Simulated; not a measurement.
Crystal: TlCl.

```
Tl Cl
1.0
     3.83400    0.00000    0.00000
     0.00000    3.83400    0.00000
     0.00000    0.00000    3.83400
Tl Cl
1 1
Direct
  0.00000 0.00000 0.00000
  0.50000 0.50000 0.50000
```

```yaml
Program: an electronic-structure code
Task: relaxation of cell and atoms
Functional: B3LYP
Potentials_or_basis: built-in PAW
Cutoff: "420 eV (not typed: the program's choice for these potentials)"
k_mesh: 4 × 4 × 4
Occupations: fermi-dirac, width 0.05 eV
Spin: no spin polarisation
```

At the start: volume 28.18 Å³/atom.

**Question.** How do energy, volume and symmetry change on relaxing?

**Answer.** It ends after 5 steps and the volume is 31.49 Å³/atom (+11.8 %); space group Pm-3m (No. 221, to 0.05 Å).

Step by step:
```
step  energy change (eV)  largest force (eV/Å)  volume (Å³)
   1              0.0000                0.0000        56.36
   2             -0.0468                0.0000        60.39
   3             -0.0537                0.0000        62.49
   4             -0.0539                0.0000        62.98
   5             -0.0546                0.0000        62.98
```

Final structure:
```xyz
2
Lattice="3.9787 0.0000 0.0000 0.0000 3.9787 0.0000 0.0000 0.0000 3.9787" Properties=species:S:1:pos:R:3 pbc="T T T"
Tl    0.0000    0.0000    0.0000
Cl    1.9893    1.9893    1.9893
```

Caveat: the plane-wave basis is chosen anew once the cell has moved, so the energies of steps on either side of that aren't comparable; the volume moved by +12 % from the deposited cell, more than functionals usually miss; the PAW data sets come from PBE, with cores solved anew for the run's functional, which leaves a small shift of forces and pressure.

Cost: the B3LYP cell relaxation behind this (2 atoms in its input) needed 3.1 min on 2 threads of Intel Xeon at 2.5 GHz (Skylake/Cascade Lake), with a peak memory of 0.9 GiB. The command was `dft run input.yaml --threads 2 --pin off --max-ram 5632MiB --backend cpu --events-out ev --progress --plain --runs-dir out`. The host was shared, so the time is rough. The program was a development build.
